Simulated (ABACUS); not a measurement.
Runs of ABACUS 3.10.1 on TiAs. Symmetry: P6_3/mmc, No. 194, hexagonal system. Conventional cell: a = 3.680 Å, b = 3.680 Å, c = 6.024 Å, α = 90.00°, β = 90.00°, γ = 120.00°. As (site symmetry -6m2) is surrounded by 6 Ti at 2.60 Å. Ti (site symmetry -3m) has 6 As at 2.60 Å as nearest neighbours. The cell is a database's computed one.

```tsv
potentials or basis	cutoff (eV)	radial cutoff of the potentials (pseudo_rcut)	gap on the mesh (eV)	pressure (GPa)
PseudoDojo NC SR 0.5 PBE stringent, plane waves	1429	7 bohr	none	1.0
SG15 ONCV 1.2 PBE, plane waves	1143	7 bohr	none	1.0
PseudoDojo NC SR 0.4.1 PBE standard, plane waves	1143	7 bohr	none	1.0
unnamed-code NC PBE, plane waves	1156	7 bohr	none	1.0
GBRV ultrasoft 1.5 PBE, plane waves	544	10 bohr	none	1.3
SPMS ONCV 1.0 PBE, plane waves	1143	7 bohr	none	(a)
```

Alike in all rows: task single point; level PBE; no spin polarisation; cell as given; k mesh 6 × 6 × 4; smearing fermi-dirac 0.05 eV.

Q: Estimate the missing entries.

A: (a) 1.1.

Caveats: there are fewer bands than atomic start orbitals, so a level may be missed at k points of high symmetry (some runs).

A k mesh can miss the band edges, and the runs leave out spin-orbit coupling on As.

A gap of «none» marks a metal or a gap under the smearing width.

The runs don't all hold the same shells in valence.

Run times: 6 timed runs behind this (PBE single point; inputs of 4 atoms) took 14 to 30 s of wall time each (median 20 s), on 4 MPI ranks of Intel Xeon 6975P-C (Granite Rapids). The hosts were shared with other jobs, which can slow a run.
